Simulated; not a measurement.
Sensitivity of the gradients in K3Sb with Ge replacing Sb to the input

This input was run with an electronic-structure code:

```yaml
crystal:
  lattice:
    - [9.0374980138, 5.2178019111, 0.0]
    - [-9.0374980139, 5.2178019111, 0.0]
    - [0.0, 0.0, 10.693]
  atoms:
    - { symbol: K, position: [0.0, 0.0, 0.25], spin: 0.2 }
    - { symbol: K, position: [0.3333333333, 0.6666666667, 0.25], spin: 0.2 }
    - { symbol: K, position: [0.6666666667, 0.3333333333, 0.25], spin: 0.2 }
    - { symbol: K, position: [0.0, 0.0, 0.75], spin: 0.2 }
    - { symbol: K, position: [0.3333333333, 0.6666666667, 0.75], spin: 0.2 }
    - { symbol: K, position: [0.6666666667, 0.3333333333, 0.75], spin: 0.2 }
    - { symbol: K, position: [0.3333333333, 0.3333333334, 0.583], spin: 0.2 }
    - { symbol: K, position: [0.6666666667, 0.0, 0.583], spin: 0.2 }
    - { symbol: K, position: [0.0, 0.6666666667, 0.583], spin: 0.2 }
    - { symbol: K, position: [0.3333333333, 1.0, 0.083], spin: 0.2 }
    - { symbol: K, position: [0.6666666667, 0.6666666666, 0.083], spin: 0.2 }
    - { symbol: K, position: [0.0, 0.3333333333, 0.083], spin: 0.2 }
    - { symbol: K, position: [0.3333333333, 0.3333333334, 0.917], spin: 0.2 }
    - { symbol: K, position: [0.6666666667, 0.0, 0.917], spin: 0.2 }
    - { symbol: K, position: [0.0, 0.6666666667, 0.917], spin: 0.2 }
    - { symbol: K, position: [0.3333333333, 1.0, 0.417], spin: 0.2 }
    - { symbol: K, position: [0.6666666667, 0.6666666666, 0.417], spin: 0.2 }
    - { symbol: K, position: [0.0, 0.3333333333, 0.417], spin: 0.2 }
    - { symbol: Ge, position: [0.3333333333, 0.3333333334, 0.25], spin: 0.2 }
    - { symbol: Sb, position: [0.6666666667, 0.0, 0.25], spin: 0.2 }
    - { symbol: Sb, position: [0.0, 0.6666666667, 0.25], spin: 0.2 }
    - { symbol: Sb, position: [0.3333333333, 1.0, 0.75], spin: 0.2 }
    - { symbol: Sb, position: [0.6666666667, 0.6666666666, 0.75], spin: 0.2 }
    - { symbol: Sb, position: [0.0, 0.3333333333, 0.75], spin: 0.2 }
total_charge: -1
kpoints:
  mp_grid: { grid: [2, 2, 2] }
scf:
  occupations: { method: fermi_dirac, width: 0.01 }
hamiltonian:
  xc: pbesol
  pseudopotentials: { kind: paw }
  dispersion: d4
output:
  forces: true
  stress: true
  populations: true
  efg:
    quadrupole_moments_barn: { K: 0.0603, Ge: -0.196, Sb: -0.543 }
    contact_densities: true
magnetization:
  spin_polarized: true
```

It converged. Of its output the block on the nuclei alone is shown, without the SCF iterations, energies, forces and stress (one atom of each set):

```
--- PAW observables at the nuclei: V_zz in 10²¹ V/m², potentials from the cell's mean, atoms counted from 1 ---
  atom   1  K  V_zz =    +3.310815   η = 0.0821   by run symmetry: allowed   C_q = +4.8273 MHz
            electrostatic potential = -2062.283903 V   contact ρ = 34668.883443 e/Å³   contact ρ_s (e/Å³): all electrons +0.020532, valence +0.022054
  atom   4  K  V_zz =    +3.443376   η = 0.0187   by run symmetry: allowed   C_q = +5.0206 MHz
            electrostatic potential = -2062.080297 V   contact ρ = 34668.519824 e/Å³   contact ρ_s (e/Å³): all electrons -0.005015, valence -0.004990
  atom   7  K  V_zz =    -0.944080   η = 0.0000   by run symmetry: allowed   C_q = -1.3765 MHz
            electrostatic potential = -2061.923898 V   contact ρ = 34668.546520 e/Å³   contact ρ_s (e/Å³): all electrons -0.029195, valence -0.028665
  atom   8  K  V_zz =    -1.014234   η = 0.0000   by run symmetry: allowed   C_q = -1.4788 MHz
            electrostatic potential = -2061.740028 V   contact ρ = 34668.154232 e/Å³   contact ρ_s (e/Å³): all electrons -0.000978, valence -0.001024
  atom  10  K  V_zz =    -0.905933   η = 0.1787   by run symmetry: allowed   C_q = -1.3209 MHz
            electrostatic potential = -2061.899594 V   contact ρ = 34668.416113 e/Å³   contact ρ_s (e/Å³): all electrons -0.010988, valence -0.010017
  atom  19  Ge V_zz =    +0.446844   η = 0.0000   by run symmetry: allowed   C_q = -2.1177 MHz
            electrostatic potential = -4317.865584 V   contact ρ = 209862.721700 e/Å³   contact ρ_s (e/Å³): all electrons -0.220767, valence -0.219063
  atom  20  Sb V_zz =    +3.837873   η = 0.0000   by run symmetry: allowed   C_q = -50.3901 MHz
            electrostatic potential = -8403.629031 V   contact ρ = 1348138.863920 e/Å³   contact ρ_s (e/Å³): all electrons -0.104404, valence -0.101491
  atom  22  Sb V_zz =    +1.716085   η = 0.4134   by run symmetry: allowed   C_q = -22.5316 MHz
            electrostatic potential = -8403.567697 V   contact ρ = 1348138.618731 e/Å³   contact ρ_s (e/Å³): all electrons -0.051802, valence -0.050662
```

**Question.** Can these gradients be trusted, and how do they compare with a run on standard settings?

**Answer.** As results of these settings, within the limits told below. Against the standard input the change is `magnetization`: not typed → {spin_polarized: true}; `hamiltonian.xc`: pbe → pbesol; `hamiltonian.dispersion`: not typed → d4. A site carries the number of its first atom; V_zz in 10²¹ V/m².

```csv
site,V_zz standard,η standard,V_zz here,η here
K1,3.47,0.08,3.31,0.08
K4,3.62,0.02,3.44,0.02
K7,-1.01,0.00,-0.94,0.00
K8,-1.09,0.00,-1.01,0.00
K10,-0.97,0.17,-0.91,0.18
Ge,0.46,0.00,0.45,0.00
Sb20,3.90,0.00,3.84,0.00
Sb22,1.82,0.40,1.72,0.41
```

The largest change of V_zz is on K4, from 3.62 to 3.44. In per cent, |V_zz| changes by -5 on K, -2 on Sb (all sites that start above 2). The dispersion term itself leaves the density as it is. The absolute magnetisation of the cell goes from 0.0 to 0.3 μB. SCF iterations: 14 and 18. New warnings: seeded moment not kept.

On the reference run: The run isn't spin-polarised, and a state with spin may lie lower. The defect repeats with the cell of 24 atoms, so it feels its images: sites between two images don't show the values beside a lone defect, and zeros or small values of η there can come from the images' arrangement. K and Sb carry a gradient in the pure host already, so the values there aren't the defect's effect alone. A uniform background compensates the cell's charge. The defect cell has no gap above 0.1 eV on its mesh, so the values can hang on the smearing and the k-mesh. Without spin–orbit coupling (the program notes it for Sb) the gradients can shift by some per cent, and by up to a factor of two, as the program warns. With these PAW files V_zz is typically within 2 to 3 % of all-electron values, but misses above 10 % occur on Sb. The neighbours have not yet relaxed around the defect (largest force 0.17 eV/Å), so a real crystal will differ.

Time and hardware: of two timed runs behind this (inputs of 24 atoms), the shorter needed 64 s of wall time and the longer 2.5 min, on one thread of Arm Neoverse V2. Launch command: `dft run input.yaml --threads 1 --pin off --max-ram 3072MiB --backend cpu --events-out ev --progress --plain --runs-dir out`. The machines were shared, and the program was a development build.
